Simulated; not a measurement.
The system is Ca2AsI.

```
CELL_PARAMETERS angstrom
2.19850 1.26930 7.43000
-2.19850 1.26930 7.43000
0.00000 -2.53861 7.43000
ATOMIC_POSITIONS crystal
I 0.00000 0.00000 0.00000
As 0.50000 0.50000 0.50000
Ca 0.76870 0.76870 0.76870
Ca 0.23130 0.23130 0.23130
```

```yaml
Program: an electronic-structure code
Task: relaxation of cell and atoms
Functional: PBE
Dispersion: D4
Potentials_or_basis: built-in PAW
Cutoff: "420 eV (not typed: the program's choice for these potentials)"
k_mesh: 7 × 7 × 7
Occupations: fermi-dirac, width 0.05 eV
Spin: no spin polarisation
```

At the start: volume 31.10 Å³/atom.

Task: Where does the relaxation end?

Result: It ends after 16 steps and the volume is 29.98 Å³/atom (-3.6 %); space group R-3m (No. 166, to 0.05 Å).

The path:
```
step  energy change (eV)  largest force (eV/Å)  volume (Å³)
   1              0.0000                0.0000       124.40
   2             -0.0018                0.0077       124.16
   3             -0.0025                0.0109       124.04
   4             -0.0086                0.0114       122.64
   5             -0.0144                0.0177       121.18
   6             -0.0190                0.0801       119.70
   7             -0.0200                0.0875       119.53
   8             -0.0207                0.0565       119.75
   9             -0.0209                0.0307       119.91
  10             -0.0210                0.0136       120.01
  11             -0.0210                0.0116       119.98
  12             -0.0210                0.0122       119.98
  13             -0.0211                0.0032       119.93
  14             -0.0211                0.0081       119.93
  15             -0.0211                0.0020       119.91
  16             -0.0208                0.0020       119.91
```

Final structure:
```
I As Ca
1.0
     2.17254    1.25431    7.33387
    -2.17254    1.25431    7.33387
     0.00000   -2.50863    7.33387
I As Ca
1 1 2
Cartesian
  0.0000 0.0000 0.0000
  0.0000 0.0000 11.0008
  0.0000 0.0000 16.8935
  0.0000 0.0000 5.1081
```

Caveat: the plane-wave basis is chosen anew once the cell has moved, so the energies of steps on either side of that aren't comparable.

Run time: the PBE+D4 cell relaxation behind this (4 atoms in its input) needed 1.8 min (wall time) on 2 threads of Intel Xeon Platinum 8375C (Ice Lake), with a peak memory of 0.55 GiB. Launch command: `dft run input.yaml --threads 2 --pin off --max-ram 5632MiB --backend cpu --events-out ev --progress --plain --runs-dir out`. The host was shared, so the time is rough. The program was a development build.
